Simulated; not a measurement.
Input and command of a calculation (plane waves; scalar-relativistic PAW potentials unless the input names others):

```yaml
crystal:
  lattice:
    - [3.7299864528, 0.0, 0.0]
    - [0.0, 3.7299864528, 0.0]
    - [0.0, 0.0, 8.3641253048]
  atoms:
    - { symbol: Ti, position: [0.0, 0.0, 0.0] }
    - { symbol: Ti, position: [0.5, 0.5, 0.5] }
    - { symbol: Al, position: [0.5, 0.5, 0.0] }
    - { symbol: Al, position: [0.0, 0.5, 0.25] }
    - { symbol: Al, position: [0.5, 0.0, 0.25] }
    - { symbol: Al, position: [0.0, 0.0, 0.5] }
    - { symbol: Al, position: [0.5, 0.0, 0.75] }
    - { symbol: Al, position: [0.0, 0.5, 0.75] }
basis:
  ecutwfc: 420
kpoints:
  mp_grid: { grid: [10, 10, 4] }
  KSPACING: 0.3
hamiltonian:
  xc: pbe
scf:
  occupations: { method: gaussian, width: 0.1 }
  max_iter: 50
output:
  forces: true
  eigenvalues: true
  stress: true
```

```bash
dft run input.yaml --threads 1 --pin off --max-ram 2560MiB --backend cpu --events-out ev --progress --plain --runs-dir out
```

Will this input run?

The program refuses it, because of a keyword of another program (kpoints.KSPACING: not typed → 0.3). Without that key it is accepted.

Abridged log:
```
Error: YAML parse error: error: line 19 column 3: unknown field `KSPACING`, expected one of mp_grid, list, band_path, initial_grid, further_shifts
  --> <input>:19:3
   |
17 | kpoints:
18 |   mp_grid: { grid: [10, 10, 4] }
19 |   KSPACING: 0.3
   |   ^ unknown field `KSPACING`, expected one of mp_grid, list, band_path, initial_grid, further_shifts
20 | hamiltonian:
21 |   xc: pbe
   |
```